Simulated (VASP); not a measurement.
Runs of VASP 6.6.1 on TlCl. It takes space group Fm-3m (No. 225, cubic). Conventional cell: a = 6.439 Å, b = 6.439 Å, c = 6.439 Å, α = 90.00°, β = 90.00°, γ = 90.00°. Tl (site symmetry m-3m) has 6 Cl at 3.22 Å as nearest neighbours. Cl (site symmetry m-3m) has 6 Tl at 3.22 Å as nearest neighbours. The cell comes from a database or a generator and needn't be the stable form of this composition.

```csv
potentials or basis,other keys,gap on the mesh (eV),pressure (GPa)
"VASP PAW PBE potentials, release 64 (Tl, Cl)",-,2.72,0.5
"VASP PAW PBE potentials, release 64 (Tl_d, Cl)","several, not listed",2.72,(a)
"VASP PAW PBE potentials, release 64 (Tl_d_GW, Cl_GW)",-,2.72,0.8
"VASP PAW PBE potentials, release 54 (Tl, Cl)",-,2.72,0.5
```

Alike in all rows: task band structure; level PBE; no spin polarisation; cell as given; k mesh 7 × 7 × 7; cutoff (eV) 900; smearing fermi-dirac 0.05 eV.

Question: Fill in the values left out.

Answer: (a) 0.9.

Caveats: spin-orbit coupling is left out, which as a rule narrows the gap of such compounds by several tenths of an eV; the mesh misses the band edges, which the band path finds closer together.

A k mesh can miss the band edges, and the runs leave out spin-orbit coupling on Tl.

The runs don't all hold the same shells in valence.

Time and hardware: 4 timed runs behind this (PBE band structure; inputs of 2 atoms) took 58 s to 2.1 min of wall time each, on one MPI rank of Intel Xeon 6975P-C (Granite Rapids). Launch command: `mpirun -np 1 vasp_std > vasp.out`. The hosts were shared with other jobs, which can slow a run.
